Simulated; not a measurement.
# A series in volume scale on TaN

Results calculated with an electronic-structure code, not measured. Periodic Kohn-Sham DFT of a crystal at fixed atoms, scaled to volume_scale times the given cell; pressure positive in compression, energy less spherical unpolarised free atoms, largest_vzz the field gradient of largest size among the nuclei.

The cell before it is scaled or strained (space group P6/mmm, No. 191):
```
cell vectors (Å)
   5.1850     0.0000     0.0000
  -2.5925     4.4903     0.0000
   0.0000     0.0000     2.9080
atoms (fractions of the cell vectors)
Ta  0.00000  0.00000  0.00000
Ta  0.33333  0.66667  0.50000
Ta  0.66667  0.33333  0.50000
N   0.50000  0.00000  0.00000
N   0.50000  0.50000  0.00000
N   0.00000  0.50000  0.00000
```

Settings of every row: method all-electron LAPW; functional PBE; relativity scalar; k mesh 5x5x8; filling fermi-dirac; smearing width 0.03 eV; basis error target 0.5 meV/atom; nucleus gaussian.

Atom start moment: 0 on all atoms.

Limits: no spin-orbit coupling on heavy atoms.

| row | volume scale | V (Å³/atom) | energy less free atoms (eV/atom) | pressure (GPa) |
| --- | --- | --- | --- | --- |
| 1 | 0.94 | 10.607 | -9.6779 | 34.348 |
| 2 | 0.96 | 10.833 | ? | ? |
| 3 | 0.98 | 11.058 | -9.7503 | 17.58 |
| 4 | 0.99 | 11.171 | -9.7613 | 13.898 |
| 5 | 1 | 11.284 | -9.7699 | 10.4 |
| 6 | 1.01 | 11.397 | -9.776 | 7.075 |
| 7 | 1.02 | 11.51 | -9.7799 | 3.916 |
| 8 | 1.04 | 11.735 | -9.7812 | -1.939 |
| 9 | 1.06 | 11.961 | -9.7747 | -7.225 |

Question: what energy less free atoms and pressure should row 2 give?

Worked fit of energy less free atoms. Take u = (V_r/V)^(2/3) − 1 with V_r = 11.341 Å³ an atom, which is twice the finite (Eulerian) strain; such expansions in the strain, on which the Birch-Murnaghan equation of state is built, carry the rest volume and the bulk modulus. The shown rows have u = 0.04562, 0.01699, 0.01012, 0.00336, -0.00328, -0.00981, -0.02251, -0.03486. Least squares give energy less free atoms = −9.77328 + 0.9215 × u + 25.419 × u² + 4.6 × u³ eV/atom; a parabola predicts inner rows, each left out in turn, worse (root mean square 7.9e-05 against 4.8e-05 eV/atom). All shown rows lie on it to the printed digit. Its lowest point lies at u = -0.0182, or V = 11.66 Å³ an atom, and the curvature there gives the bulk modulus at fixed shape and fractions, B = (4/9)(1 + u)² E″(u)/V = 296 GPa. Letting shape and atoms relax would as a rule lower it, by much in layered, chain or molecular crystals. The withheld row has u = 0.03102, so the fit gives −9.77328 + 0.9215 × (0.03102) + 25.419 × (0.03102)² + 4.6 × (0.03102)³ = -9.7201 eV/atom.

The calculation gave -9.72 eV/atom. The fit lies 0.0001 eV/atom (0.097 % of the column's range) below it, one unit of the last digit.

Worked fit of pressure. Take u = (V_r/V)^(2/3) − 1 with V_r = 11.341 Å³ an atom, which is twice the finite (Eulerian) strain; such expansions in the strain, on which the Birch-Murnaghan equation of state is built, carry the rest volume and the bulk modulus. The shown rows have u = 0.04562, 0.01699, 0.01012, 0.00336, -0.00328, -0.00981, -0.02251, -0.03486. Least squares give pressure = 8.6991 + 500.655 × u + 1295.6 × u² + 1178 × u³ GPa; a parabola predicts inner rows, each left out in turn, worse (root mean square 0.02 against 0.01 GPa). The rows lie off it by 0.001, -0.005, -0.002, 0.004, 0.004, 0.005, -0.011, 0.004 (root mean square 0.0053 GPa). The pressure vanishes at u = -0.0182, or V = 11.66 Å³ an atom, and there the bulk modulus at fixed shape and fractions is B = −V dP/dV = (2/3)(1 + u) dP/du = 298 GPa. Letting shape and atoms relax would as a rule lower it, by much in layered, chain or molecular crystals. The withheld row has u = 0.03102, so the fit gives 8.6991 + 500.655 × (0.03102) + 1295.6 × (0.03102)² + 1178 × (0.03102)³ = 25.511 GPa.

The calculation gave 25.535 GPa. The fit lies 0.024 GPa (0.058 % of the column's range) below it; its largest miss of a shown row is 0.011 GPa.

Timing: 9 timed runs behind this (inputs of 6 atoms) took 62 s to 2.9 min of wall time each (median 92 s), on 2 threads of Arm Neoverse V2 or Intel Xeon at 2.6 GHz (Ice Lake). Launch command: `dft run input.yaml --threads 2 --pin off --max-ram 6144MiB --backend cpu --events-out ev --progress --plain --runs-dir out`. The hosts were shared with other jobs. The program was a development build.
